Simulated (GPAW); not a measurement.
Write an ASE script for GPAW 26.7.0 that does the following.

| Quantity | Value |
| --- | --- |
| Task | single point |
| Functional | LDA |
| Potentials or basis | the program's PAW data sets (release 1.2.1) made for this functional |
| Cutoff | 600 eV |
| Basis | pw |
| k mesh | 7 × 7 × 7 |
| Occupations | gaussian, width 0.1 eV |
| Spin | no spin polarisation |
| Maxiter | 150 |

The system is TlCl.

```xyz
2
Lattice="3.8340 0.0000 0.0000 0.0000 3.8340 0.0000 0.0000 0.0000 3.8340" Properties=species:S:1:pos:R:3 pbc="T T T"
Tl    0.0000    0.0000    0.0000
Cl    1.9170    1.9170    1.9170
```

The input as run:

run.py

```python
from ase import Atoms
from ase.dft.bandgap import bandgap
from ase.io import write
from ase.units import GPa
from gpaw import GPAW, PW

atoms = Atoms(['Tl', 'Cl'],
              cell=[[3.834, 0.0, 0.0],
                    [0.0, 3.834, 0.0],
                    [0.0, 0.0, 3.834]],
              scaled_positions=[[0.0, 0.0, 0.0],
                                [0.5, 0.5, 0.5]],
              pbc=True)

calc = GPAW(mode=PW(600),
            xc='LDA',
            kpts={'size': (7, 7, 7), 'gamma': True},
            occupations={'name': 'methfessel-paxton', 'order': 0, 'width': 0.1},
            nbands=19,
            convergence={'density': 1e-05, 'energy': 1e-05},
            maxiter=150,
            txt='gpaw.txt')
atoms.calc = calc
energy = atoms.get_potential_energy()
forces = atoms.get_forces()
stress = atoms.get_stress()
calc.write('gs.gpw')
write('result.traj', atoms)
print(f'Energy: {energy:.6f} eV')
print('Forces (eV/A):')
print(forces.round(4))
print('Stress (GPa):', (stress / GPa).round(3))
print('Fermi level:', round(calc.get_fermi_level(), 4), 'eV')
print(f'Gap: {bandgap(calc)[0]:.4f} eV, direct: {bandgap(calc, direct=True)[0]:.4f} eV')
```

Potentials or basis: the program's PAW data sets (release 1.2.1) made for this functional, pw.

Command:

```bash
$ OMP_NUM_THREADS=1 python run.py
```

It gave:

- Pressure: -3.3 GPa
- Band gap on the k mesh: 2.31 eV, direct

Caveat: spin-orbit coupling is left out, which as a rule narrows the gap of such compounds by several tenths of an eV; an odd mesh through Γ misses points on the zone boundary, where band edges often lie.

Wall time 13 s on 1 thread of Intel(R) Xeon(R) Processor @ 2.70GHz, on a shared host, peak memory 0.16 GiB.
